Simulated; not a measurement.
# Rb3Sr: do energies and stresses tell the same story?

Computed with DFT PBE, scalar-relativistic, plane waves, PAW.

Plane waves to 420 eV, a k mesh through Γ of 8×8×8 on the computed 4-atom cell and Gaussian smearing (0.10 eV); no spin polarisation.

Relaxed cell: Fm-3m, a = 10.881 Å, b = 10.881 Å, c = 10.881 Å, α = 90.00°, β = 90.00°, γ = 90.00°, 4 atoms in the primitive cell. Whether it is the stable form of this composition wasn't checked.

Energies at zero smearing and pressures from the stress tensor, at volumes with shape and atoms relaxed:
| V (Å³/atom) | E − E(first) (meV/atom) | P (GPa) |
| --- | --- | --- |
| 70.846 | 0.00 | 0.602 |
| 73.262 | -7.61 | 0.408 |
| 75.677 | -12.50 | 0.241 |
| 78.092 | -15.03 | 0.096 |
| 80.507 | -15.52 | -0.030 |
| 82.923 | -14.24 | -0.139 |
| 85.338 | -11.43 | -0.233 |
| 88.558 | -5.64 | -0.339 |

Problem. Check P = −dE/dV between neighbouring volumes, and get the bulk modulus from the pressures alone.

Solution. With 1 eV/Å³ = 160.2 GPa:
| middle V (Å³/atom) | −ΔE/ΔV (GPa) | mean P (GPa) |
| --- | --- | --- |
| 72.054 | 0.505 | 0.505 |
| 74.469 | 0.324 | 0.324 |
| 76.885 | 0.168 | 0.168 |
| 79.300 | 0.032 | 0.033 |
| 81.715 | -0.085 | -0.084 |
| 84.130 | -0.187 | -0.186 |
| 86.948 | -0.288 | -0.286 |

The two differ by 0.002 GPa at most. The mean of two end pressures misses the average over a step by about ΔV² P″/12, up to 0.002 GPa here; with that taken off 0.002 GPa remains. Around V = 80.507 Å³/atom, the two neighbours give B = −V ΔP/ΔV = 80.507 × 0.234 / 4.830 = 3.9 GPa, against B0 = 4.0 GPa from the Birch–Murnaghan fit of the energies.

Wall times with 4 atoms in the input, where recorded: PBE single point (8 runs), 13 to 94 s each; PBE cell relaxation, 34 s. They ran on one thread (processor not recorded). Each time covers all that its run computed. The program was a development build.
